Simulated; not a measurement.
**InTe: equation of state**

Aim: scale the cell of InTe up and down at fixed shape and fractional positions, and get the equilibrium volume and bulk modulus with LAPW, PAW and all-electron datasets made for the crystal.

Method: DFT r²SCAN, scalar-relativistic.

### 1 The starting structure

Symmetry: Fm-3m, No. 225, cubic system. Conventional cell: a = 6.240 Å, b = 6.240 Å, c = 6.240 Å, α = 90.00°, β = 90.00°, γ = 90.00°. In (site symmetry m-3m) is surrounded by 6 Te at 3.12 Å. Te (site symmetry m-3m) has 6 In at 3.12 Å as nearest neighbours.

As a file:

```cif
data_structure
_symmetry_space_group_name_H-M 'P 1'
_symmetry_Int_Tables_number 1
_cell_length_a 4.4121
_cell_length_b 4.4121
_cell_length_c 4.4121
_cell_angle_alpha 60.000
_cell_angle_beta 60.000
_cell_angle_gamma 60.000
_cell_volume 60.73
loop_
_atom_site_label
_atom_site_type_symbol
_atom_site_fract_x
_atom_site_fract_y
_atom_site_fract_z
_atom_site_occupancy
In1 In 0.00000 0.00000 0.00000 1
Te1 Te 0.50000 0.50000 0.50000 1
```

Structure from a Materials Project entry, not relaxed further.

Atoms are numbered in the order of the input: In1, Te2.

### 2 Volume × 0.96, LAPW

Input file input.yaml:

```yaml
crystal:
  lattice:
    - [0.0, 3.0776628398, 3.0776628398]
    - [3.0776628398, 0.0, 3.0776628398]
    - [3.0776628398, 3.0776628398, 0.0]
  atoms:
    - { symbol: In, position: [0.0, 0.0, 0.0] }
    - { symbol: Te, position: [0.5, 0.5, 0.5] }
kpoints:
  mp_grid: { grid: [9, 9, 9] }
scf:
  occupations: { method: fermi_dirac, width: 0.08 }
hamiltonian:
  xc: r2scan
  pseudopotentials: { kind: all_electron, lapw: { basis_error: 0.00025 } }
output:
  forces: true
  stress: true
  eigenvalues: true
```

The log of the run (excerpt; [...] marks lines left out):

```text
LAPW: plane waves up to 7.809 Å⁻¹, error target 2.5e-4 eV per atom; small_component_spin mean_spin; In in spheres of 1.554 Å, 21 of its electrons in bands, Dirac shells []; Te in spheres of 1.523 Å, 24 of its electrons in bands, Dirac shells []
[...]
Pseudopotentials: kind: all_electron
Pseudopotential: In, LAPW, valence charge 21, Koelling and Harmon's equation, gaussian nucleus
Pseudopotential: Te, LAPW, valence charge 24, Koelling and Harmon's equation, gaussian nucleus
Functional definition: r2SCAN
[...]
Crystal: 2 atoms, lattice volume = 58.303 Å³
Basis set: ecut = 232.34011845516417 eV, 459 PW (Γ), exchange–correlation at level 3
Bands: 27, of which v1, the nominal top of the filled ones, is band 23 counted from 1 (22 counted from 0)
Symmetry: 48 space group operations
Space group: Fm-3m (ITA 225), of the structure as read, at distance tolerance 3.9e-5 Å
k-points: 35 of 729
[...]
SCF iter   1: F=—  HF=-344978.589562 eV  |F-HF|=—  |Δ(HF+E_count)|=         —  Δρ=1.38e-2  dr2=2.20e-1  dr2_τ=2.71e-2  ethr=4.89e-4  ⟨swp⟩=2.8  Hψ=6094  notcnv=0
[...]
the basis was enlarged: its passes take 3.6 MiB over the memory plan, 1 of 1 planned eigensolver slots
[...]
SCF iter   9: F=-344978.603467 eV  HF=-344978.603467 eV  |F-HF|=5.70e-9  |Δ(HF+E_count)|=   7.45e-8  Δρ=6.30e-6  dr2=4.37e-8  dr2_τ=8.80e-8  ethr=4.46e-10  ⟨swp⟩=2.1  Hψ=2765  notcnv=0
[...]
SCF converged after 9 iterations
Free energy (F): -344978.603467 eV
[...]
E sigma→0 (E₀):  -344978.592262 eV
Entropy (-TS):   -0.022410 eV (-11.205 meV/atom)
Fermi energy:    12.679188 eV
[...]
--- Forces (eV/Å), atoms counted from 1 ---
  atom   1  In     0.00000000     0.00000000     0.00000000
  atom   2  Te     0.00000000     0.00000000     0.00000000
[...]
--- Stress (GPa, compression-positive) ---
        2.027205       0.000000       0.000000
        0.000000       2.027205      -0.000000
        0.000000      -0.000000       2.027205
  P = ⅓ Tr σ = 2.0272 GPa (20.272 kbar)
--- Band table (eV; the first three rows and the last of 35) ---
[...]
```

Run time: 22 s. Hardware: 1 thread, shared host.

Read from it: pressure 2.03 GPa; no gap.

### 3 Volume × 0.96, PAW

input.yaml, as its differences from that of step 2:

```diff
@@ -14,3 +14,3 @@
   xc: r2scan
-  pseudopotentials: { kind: all_electron, lapw: { basis_error: 0.00025 } }
+  pseudopotentials: { kind: paw }
 output:
@@ -19 +19,2 @@
   eigenvalues: true
+  efg: { contact_densities: true }
```

The log of the run (excerpt; [...] marks lines left out):

```text
In, Te: output.efg is read without spin–orbit coupling, which moves field gradients at and beside such atoms by some per cent and up to a factor of two; PAW files take it under magnetization.noncollinear and magnetization.spin_orbit
[...]
Pseudopotentials: kind: paw
Pseudopotential: In, paw, valence charge 13, recommended cutoff 500 eV (meta_gga)
Pseudopotential: Te, paw, valence charge 16, recommended cutoff 500 eV (meta_gga)
Functional definition: r2SCAN
[...]
Crystal: 2 atoms, lattice volume = 58.303 Å³
Basis set: ecut = 500 eV, 1459 PW (Γ), exchange–correlation on 128×128×128 points (64 copies of the dense FFT grid, shifted against one another)
Bands: 19, of which v1, the nominal top of the filled ones, is band 15 counted from 1 (14 counted from 0)
Symmetry: 48 space group operations
Space group: Fm-3m (ITA 225), of the structure as read, at distance tolerance 3.9e-5 Å
[...]
  atom   1  In    -0.00000000     0.00000000     0.00000000
  atom   2  Te     0.00000000     0.00000000    -0.00000000
[...]
--- Stress (GPa, compression-positive) ---
        2.017633       0.000000      -0.000000
        0.000000       2.017633       0.000000
       -0.000000      -0.000000       2.017633
  P = ⅓ Tr σ = 2.0176 GPa (20.176 kbar)
--- PAW observables at the nuclei: V_zz in 10²¹ V/m², potentials from the cell's mean, atoms counted from 1 ---
  atom   1  In V_zz =    -0.000000   η = 0.0000   by run symmetry: forbidden
            electrostatic potential = -7939.687836 V   contact ρ = 1132332.966620 e/Å³
  atom   2  Te V_zz =    +0.000000   η = 0.0000   by run symmetry: forbidden
            electrostatic potential = -8649.125773 V   contact ρ = 1467823.702405 e/Å³
--- Band table (eV; the first three rows and the last of 35) ---
  k-point 0: bands = ["-28.0592", "-28.0592", "-28.0529", "-28.0529", "-28.0529", "-5.5040", "-5.5040", "-5.4810", "-5.4810", "-5.4810", "-3.3051", "7.9482", "8.0427", "8.0427", "8.0427", "15.5538", "15.5538", "15.5538", "15.7706"]
[...]
```

Run time: 9.6 s. Hardware: 1 thread, shared host.

In short: pressure 2.02 GPa; no gap.

### 4 Volume × 0.96, crystal datasets

input.yaml, as its differences from that of step 3:

```diff
@@ -14,3 +14,3 @@
   xc: r2scan
-  pseudopotentials: { kind: paw }
+  pseudopotentials: { kind: all_electron, datasets: crystal }
 output:
```

The log of the run (excerpt; [...] marks lines left out):

```text
[...]
In, Te: output.efg is read without spin–orbit coupling, which moves field gradients at and beside such atoms by some per cent and up to a factor of two; PAW files take it under magnetization.noncollinear and magnetization.spin_orbit
[...]
Pseudopotentials: kind: all_electron
Pseudopotential: In, paw, valence charge 13, recommended cutoff 240 eV (normal), Koelling and Harmon's equation, gaussian nucleus
Pseudopotential: Te, paw, valence charge 16, recommended cutoff 240 eV (normal), Koelling and Harmon's equation, gaussian nucleus
Functional definition: r2SCAN
[...]
Crystal: 2 atoms, lattice volume = 58.303 Å³
Basis set: ecut = 240 eV, 531 PW (Γ), exchange–correlation on 90×90×90 points (27 copies of the dense FFT grid, shifted against one another)
Bands: 19, of which v1, the nominal top of the filled ones, is band 15 counted from 1 (14 counted from 0)
[...]
  atom   1  In    -0.00000000     0.00000000    -0.00000000
  atom   2  Te     0.00000000    -0.00000000    -0.00000000
[...]
--- Stress (GPa, compression-positive) ---
        2.026610       0.000000       0.000000
        0.000000       2.026610       0.000000
        0.000000      -0.000000       2.026610
  P = ⅓ Tr σ = 2.0266 GPa (20.266 kbar)
--- PAW observables at the nuclei: V_zz in 10²¹ V/m², potentials from the cell's mean, atoms counted from 1 ---
  atom   1  In V_zz =    -0.000000   η = 0.0000   by run symmetry: forbidden
            electrostatic potential = -7939.369022 V   contact ρ = 1131118.835039 e/Å³
  atom   2  Te V_zz =    +0.000000   η = 0.0000   by run symmetry: forbidden
            electrostatic potential = -8649.365774 V   contact ρ = 1466081.329617 e/Å³
--- Band table (eV; the first three rows and the last of 35) ---
  k-point 0: bands = ["-25.4132", "-25.4132", "-25.4071", "-25.4071", "-25.4071", "-2.8697", "-2.8697", "-2.8475", "-2.8475", "-2.8475", "-0.6550", "10.6011", "10.6890", "10.6890", "10.6890", "18.2026", "18.2026"]
[...]
```

Run time: 15 s. Hardware: 1 thread, shared host.

Result: pressure 2.03 GPa; no gap.

### 5 Volume × 0.98, LAPW

Input file input.yaml:

```yaml
crystal:
  lattice:
    - [0.0, 3.0988887715, 3.0988887715]
    - [3.0988887715, 0.0, 3.0988887715]
    - [3.0988887715, 3.0988887715, 0.0]
  atoms:
    - { symbol: In, position: [0.0, 0.0, 0.0] }
    - { symbol: Te, position: [0.5, 0.5, 0.5] }
kpoints:
  mp_grid: { grid: [9, 9, 9] }
scf:
  occupations: { method: fermi_dirac, width: 0.08 }
hamiltonian:
  xc: r2scan
  pseudopotentials: { kind: all_electron, lapw: { basis_error: 0.00025 } }
output:
  forces: true
  stress: true
  eigenvalues: true
```

The log of the run (excerpt; [...] marks lines left out):

```text
LAPW: plane waves up to 7.741 Å⁻¹, error target 2.5e-4 eV per atom; small_component_spin mean_spin; In in spheres of 1.566 Å, 21 of its electrons in bands, Dirac shells []; Te in spheres of 1.533 Å, 24 of its electrons in bands, Dirac shells []
[...]
Pseudopotentials: kind: all_electron
Pseudopotential: In, LAPW, valence charge 21, Koelling and Harmon's equation, gaussian nucleus
Pseudopotential: Te, LAPW, valence charge 24, Koelling and Harmon's equation, gaussian nucleus
Functional definition: r2SCAN
[...]
Crystal: 2 atoms, lattice volume = 59.518 Å³
Basis set: ecut = 228.28748786332207 eV, 459 PW (Γ), exchange–correlation at level 3
Bands: 27, of which v1, the nominal top of the filled ones, is band 23 counted from 1 (22 counted from 0)
Symmetry: 48 space group operations
Space group: Fm-3m (ITA 225), of the structure as read, at distance tolerance 3.9e-5 Å
k-points: 35 of 729
[...]
the basis was enlarged: its passes take 3.6 MiB over the memory plan, 1 of 1 planned eigensolver slots
[...]
SCF iter   9: F=-344978.614598 eV  HF=-344978.614598 eV  |F-HF|=6.34e-9  |Δ(HF+E_count)|=   8.24e-8  Δρ=6.61e-6  dr2=5.07e-8  dr2_τ=9.78e-8  ethr=5.13e-10  ⟨swp⟩=2.1  Hψ=2764  notcnv=0
[...]
SCF converged after 9 iterations
Free energy (F): -344978.614598 eV
[...]
E sigma→0 (E₀):  -344978.603411 eV
Entropy (-TS):   -0.022374 eV (-11.187 meV/atom)
Fermi energy:    12.286382 eV
[...]
--- Forces (eV/Å), atoms counted from 1 ---
  atom   1  In     0.00000000    -0.00000000    -0.00000000
  atom   2  Te     0.00000000    -0.00000000     0.00000000
[...]
--- Stress (GPa, compression-positive) ---
        0.933374      -0.000000       0.000000
       -0.000000       0.933374       0.000000
        0.000000       0.000000       0.933374
  P = ⅓ Tr σ = 0.9334 GPa (9.334 kbar)
--- Band table (eV; the first three rows and the last of 35) ---
[...]
```

It took 22 s on 1 thread, shared host.

Read from it: pressure 0.93 GPa; no gap.

### 6 Volume × 0.98, PAW

input.yaml, as its differences from that of step 5:

```diff
@@ -14,3 +14,3 @@
   xc: r2scan
-  pseudopotentials: { kind: all_electron, lapw: { basis_error: 0.00025 } }
+  pseudopotentials: { kind: paw }
 output:
@@ -19 +19,2 @@
   eigenvalues: true
+  efg: { contact_densities: true }
```

The log of the run (excerpt; [...] marks lines left out):

```text
In, Te: output.efg is read without spin–orbit coupling, which moves field gradients at and beside such atoms by some per cent and up to a factor of two; PAW files take it under magnetization.noncollinear and magnetization.spin_orbit
[...]
Pseudopotentials: kind: paw
Pseudopotential: In, paw, valence charge 13, recommended cutoff 500 eV (meta_gga)
Pseudopotential: Te, paw, valence charge 16, recommended cutoff 500 eV (meta_gga)
Functional definition: r2SCAN
[...]
Crystal: 2 atoms, lattice volume = 59.518 Å³
Basis set: ecut = 500 eV, 1459 PW (Γ), exchange–correlation on 128×128×128 points (64 copies of the dense FFT grid, shifted against one another)
Bands: 19, of which v1, the nominal top of the filled ones, is band 15 counted from 1 (14 counted from 0)
Symmetry: 48 space group operations
Space group: Fm-3m (ITA 225), of the structure as read, at distance tolerance 3.9e-5 Å
[...]
  atom   1  In    -0.00000000     0.00000000     0.00000000
  atom   2  Te     0.00000000    -0.00000000    -0.00000000
[...]
--- Stress (GPa, compression-positive) ---
        0.924646       0.000000       0.000000
        0.000000       0.924646       0.000000
       -0.000000       0.000000       0.924646
  P = ⅓ Tr σ = 0.9246 GPa (9.246 kbar)
--- PAW observables at the nuclei: V_zz in 10²¹ V/m², potentials from the cell's mean, atoms counted from 1 ---
  atom   1  In V_zz =    +0.000000   η = 0.0000   by run symmetry: forbidden
            electrostatic potential = -7939.325189 V   contact ρ = 1132333.818403 e/Å³
  atom   2  Te V_zz =    -0.000000   η = 0.0000   by run symmetry: forbidden
            electrostatic potential = -8648.790087 V   contact ρ = 1467824.188516 e/Å³
--- Band table (eV; the first three rows and the last of 35) ---
  k-point 0: bands = ["-28.3293", "-28.3293", "-28.3236", "-28.3236", "-28.3236", "-5.7932", "-5.7932", "-5.7721", "-5.7721", "-5.7721", "-3.4754", "7.5308", "7.7657", "7.7657", "7.7657", "15.1816", "15.1816", "15.1816", "15.4712"]
[...]
```

Wall time 10 s (1 thread, shared host).

This run gives: pressure 0.92 GPa; no gap.

### 7 Volume × 1.02, LAPW

Input file input.yaml:

```yaml
crystal:
  lattice:
    - [0.0, 3.140489558, 3.140489558]
    - [3.140489558, 0.0, 3.140489558]
    - [3.140489558, 3.140489558, 0.0]
  atoms:
    - { symbol: In, position: [0.0, 0.0, 0.0] }
    - { symbol: Te, position: [0.5, 0.5, 0.5] }
kpoints:
  mp_grid: { grid: [9, 9, 9] }
scf:
  occupations: { method: fermi_dirac, width: 0.08 }
hamiltonian:
  xc: r2scan
  pseudopotentials: { kind: all_electron, lapw: { basis_error: 0.00025 } }
output:
  forces: true
  stress: true
  eigenvalues: true
```

The log of the run (excerpt; [...] marks lines left out):

```text
LAPW: plane waves up to 7.610 Å⁻¹, error target 2.5e-4 eV per atom; small_component_spin mean_spin; In in spheres of 1.588 Å, 21 of its electrons in bands, Dirac shells []; Te in spheres of 1.553 Å, 24 of its electrons in bands, Dirac shells []
[...]
Pseudopotentials: kind: all_electron
Pseudopotential: In, LAPW, valence charge 21, Koelling and Harmon's equation, gaussian nucleus
Pseudopotential: Te, LAPW, valence charge 24, Koelling and Harmon's equation, gaussian nucleus
Functional definition: r2SCAN
[...]
Crystal: 2 atoms, lattice volume = 61.947 Å³
Basis set: ecut = 220.62420516752556 eV, 459 PW (Γ), exchange–correlation at level 3
Bands: 27, of which v1, the nominal top of the filled ones, is band 23 counted from 1 (22 counted from 0)
Symmetry: 48 space group operations
Space group: Fm-3m (ITA 225), of the structure as read, at distance tolerance 4.0e-5 Å
k-points: 35 of 729
[...]
the basis was enlarged: its passes take 3.4 MiB over the memory plan, 1 of 1 planned eigensolver slots
[...]
SCF iter  10: F=-344978.614283 eV  HF=-344978.614283 eV  |F-HF|=6.40e-10  |Δ(HF+E_count)|=   6.05e-9  Δρ=2.59e-6  dr2=7.75e-9  dr2_τ=1.86e-8  ethr=1.48e-10  ⟨swp⟩=2.3  Hψ=2778  notcnv=0
[...]
SCF converged after 10 iterations
Free energy (F): -344978.614283 eV
[...]
E sigma→0 (E₀):  -344978.602950 eV
Entropy (-TS):   -0.022667 eV (-11.334 meV/atom)
Fermi energy:    11.543537 eV
[...]
--- Forces (eV/Å), atoms counted from 1 ---
  atom   1  In     0.00000000     0.00000000    -0.00000000
  atom   2  Te     0.00000000    -0.00000000    -0.00000000
[...]
--- Stress (GPa, compression-positive) ---
       -0.899878      -0.000000      -0.000000
       -0.000000      -0.899878      -0.000000
       -0.000000      -0.000000      -0.899878
  P = ⅓ Tr σ = -0.8999 GPa (-8.999 kbar)
--- Band table (eV; the first three rows and the last of 35) ---
[...]
```

Wall time 24 s (1 thread, shared host).

Read from it: pressure -0.90 GPa; no gap.

### 8 Volume × 1.02, PAW

input.yaml, as its differences from that of step 7:

```diff
@@ -14,3 +14,3 @@
   xc: r2scan
-  pseudopotentials: { kind: all_electron, lapw: { basis_error: 0.00025 } }
+  pseudopotentials: { kind: paw }
 output:
@@ -19 +19,2 @@
   eigenvalues: true
+  efg: { contact_densities: true }
```

The log of the run (excerpt; [...] marks lines left out):

```text
In, Te: output.efg is read without spin–orbit coupling, which moves field gradients at and beside such atoms by some per cent and up to a factor of two; PAW files take it under magnetization.noncollinear and magnetization.spin_orbit
[...]
Pseudopotentials: kind: paw
Pseudopotential: In, paw, valence charge 13, recommended cutoff 500 eV (meta_gga)
Pseudopotential: Te, paw, valence charge 16, recommended cutoff 500 eV (meta_gga)
Functional definition: r2SCAN
[...]
Crystal: 2 atoms, lattice volume = 61.947 Å³
Basis set: ecut = 500 eV, 1591 PW (Γ), exchange–correlation on 144×144×144 points (64 copies of the dense FFT grid, shifted against one another)
Bands: 19, of which v1, the nominal top of the filled ones, is band 15 counted from 1 (14 counted from 0)
Symmetry: 48 space group operations
Space group: Fm-3m (ITA 225), of the structure as read, at distance tolerance 4.0e-5 Å
[...]
  atom   1  In    -0.00000000     0.00000000     0.00000000
  atom   2  Te     0.00000000    -0.00000000    -0.00000000
[...]
--- Stress (GPa, compression-positive) ---
       -0.906244       0.000000       0.000000
       -0.000000      -0.906244       0.000000
        0.000000      -0.000000      -0.906244
  P = ⅓ Tr σ = -0.9062 GPa (-9.062 kbar)
--- PAW observables at the nuclei: V_zz in 10²¹ V/m², potentials from the cell's mean, atoms counted from 1 ---
  atom   1  In V_zz =    -0.000000   η = 0.0000   by run symmetry: forbidden
            electrostatic potential = -7938.640529 V   contact ρ = 1132335.669561 e/Å³
  atom   2  Te V_zz =    +0.000000   η = 0.0000   by run symmetry: forbidden
            electrostatic potential = -8648.158401 V   contact ρ = 1467825.184501 e/Å³
--- Band table (eV; the first three rows and the last of 35) ---
  k-point 0: bands = ["-28.8396", "-28.8396", "-28.8350", "-28.8350", "-28.8350", "-6.3420", "-6.3420", "-6.3243", "-6.3243", "-6.3243", "-3.7999", "6.7503", "7.2445", "7.2445", "7.2445", "14.4767", "14.4767", "14.4767", "14.9075"]
[...]
```

Run time: 11 s. Hardware: 1 thread, shared host.

This run gives: pressure -0.91 GPa; no gap.

### 9 Volume × 1.04, LAPW

Input file input.yaml:

```yaml
crystal:
  lattice:
    - [0.0, 3.1608829188, 3.1608829188]
    - [3.1608829188, 0.0, 3.1608829188]
    - [3.1608829188, 3.1608829188, 0.0]
  atoms:
    - { symbol: In, position: [0.0, 0.0, 0.0] }
    - { symbol: Te, position: [0.5, 0.5, 0.5] }
kpoints:
  mp_grid: { grid: [9, 9, 9] }
scf:
  occupations: { method: fermi_dirac, width: 0.08 }
hamiltonian:
  xc: r2scan
  pseudopotentials: { kind: all_electron, lapw: { basis_error: 0.00025 } }
output:
  forces: true
  stress: true
  eigenvalues: true
```

The log of the run (excerpt; [...] marks lines left out):

```text
LAPW: plane waves up to 7.546 Å⁻¹, error target 2.5e-4 eV per atom; small_component_spin mean_spin; In in spheres of 1.599 Å, 21 of its electrons in bands, Dirac shells []; Te in spheres of 1.562 Å, 24 of its electrons in bands, Dirac shells []
[...]
Pseudopotentials: kind: all_electron
Pseudopotential: In, LAPW, valence charge 21, Koelling and Harmon's equation, gaussian nucleus
Pseudopotential: Te, LAPW, valence charge 24, Koelling and Harmon's equation, gaussian nucleus
Functional definition: r2SCAN
[...]
Crystal: 2 atoms, lattice volume = 63.162 Å³
Basis set: ecut = 216.96905017257515 eV, 459 PW (Γ), exchange–correlation at level 3
Bands: 27, of which v1, the nominal top of the filled ones, is band 23 counted from 1 (22 counted from 0)
Symmetry: 48 space group operations
Space group: Fm-3m (ITA 225), of the structure as read, at distance tolerance 4.0e-5 Å
k-points: 35 of 729
[...]
the basis was enlarged: its passes take 3.4 MiB over the memory plan, 1 of 1 planned eigensolver slots
[...]
SCF iter  10: F=-344978.604513 eV  HF=-344978.604513 eV  |F-HF|=2.91e-10  |Δ(HF+E_count)|=   8.03e-9  Δρ=2.80e-6  dr2=9.35e-9  dr2_τ=2.79e-8  ethr=1.67e-10  ⟨swp⟩=2.2  Hψ=2781  notcnv=0
[...]
SCF converged after 10 iterations
Free energy (F): -344978.604513 eV
[...]
E sigma→0 (E₀):  -344978.593032 eV
Entropy (-TS):   -0.022962 eV (-11.481 meV/atom)
Fermi energy:    11.191669 eV
[...]
--- Forces (eV/Å), atoms counted from 1 ---
  atom   1  In     0.00000000    -0.00000000     0.00000000
  atom   2  Te    -0.00000000     0.00000000     0.00000000
[...]
--- Stress (GPa, compression-positive) ---
       -1.661495      -0.000000       0.000000
       -0.000000      -1.661495       0.000000
        0.000000       0.000000      -1.661495
  P = ⅓ Tr σ = -1.6615 GPa (-16.615 kbar)
--- Band table (eV; the first three rows and the last of 35) ---
[...]
```

Wall time 24 s (1 thread, shared host).

This run gives: pressure -1.66 GPa; no gap.

(Part 1 of 2 ends here.)
